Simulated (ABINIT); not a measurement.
A run of ABINIT 10.8.3 (patched build) is set up as follows.

Contents of run.abi:

```
# Pseudopotentials
pp_dirpath "./"
pseudos "W.upf, B.upf"

# Structure
acell 8.5532449306 8.5532449306 5.8489414061
rprim
     0.3492802447    -0.9370183086     0.0000000000
     0.3492802447     0.9370183086     0.0000000000
     0.0000000000     0.0000000000     1.0000000000
ntypat 2
znucl 74 5
natom 4
typat 1 1 2 2
xred
     0.1446147700     0.8553852300     0.2500000000
     0.8553852300     0.1446147700     0.7500000000
     0.4389781600     0.5610218400     0.2500000000
     0.5610218400     0.4389781600     0.7500000000
chkprim 0
chksymtnons 0
tolsym 1.0e-6

# Plane-wave basis
ecut 34.0

# k points
kptopt 1
ngkpt 7 7 7
nshiftk 1
shiftk 0.0 0.0 0.0

# Exchange and correlation
ixc -116133

# Bands and occupations
nband 21
occopt 3
tsmear 0.05 eV

# SCF cycle
nstep 100
tolvrs 1.0e-10

# Output
iomode 3
prtwf 0
prtden 0
prteig 0
prtebands 0
enunit 1
```

Potentials or basis: PseudoDojo NC SR PBEsol v0.4 stringent.

Command:

```console
$ mpirun --bind-to none -np 4 abinit run.abi > log 2>&1
```

Q: Predict the pressure.

A: -3.5 GPa.

Q: Predict the band gap on the k mesh.

A: None (metal or under the smearing width).

Stress tensor (GPa, compression positive):
```
-2.93  0.00  0.00
 0.00 -3.56  0.00
 0.00  0.00 -4.08
```

The run has no spin-orbit coupling, so splittings on W are missing.

The PBEsol single point behind this (4 atoms in its input) took 43 s on 4 MPI ranks of Intel Xeon Platinum 8488C (Sapphire Rapids). The host was shared with other jobs.
